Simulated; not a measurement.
A run of the program:

Contents of input.yaml:

```yaml
crystal:
  lattice:
    - [3.85, 0.0, 0.0]
    - [-1.925, 3.3341978046, 0.0]
    - [0.0, 0.0, 5.2]
  atoms:
    - { symbol: Ca, position: [0.0, 0.0, 0.0] }
    - { symbol: Si, position: [0.6666666667, 0.3333333333, 0.6] }
    - { symbol: Si, position: [0.3333333333, 0.6666666667, 0.4] }
hamiltonian:
  xc: { exchange: pbe, correlation: pbe, exx: { coeff: 0.3, omega: 0.2 } }
  pseudopotentials: { kind: paw }
kpoints:
  mp_grid: { grid: [4, 4, 3] }
scf:
  occupations: { method: fermi_dirac, width: 0.05 }
output:
  forces: true
  stress: true
  eigenvalues: true
```

Potentials or basis: built-in PAW.

Run with:

```console
$ dft run input.yaml --threads 2 --pin off --max-ram 5632MiB --backend cpu --events-out ev --progress --plain --runs-dir out
```

Hardware: 2 threads of AMD EPYC 7571, on a shared host.

Question: Estimate the wall time of this run.

Answer: It took 25 s on 2 threads of AMD EPYC 7571 (shared host), peak memory 0.7 GiB. Counts: scf iterations 21, plane waves 1301, k points 9, bands 13.
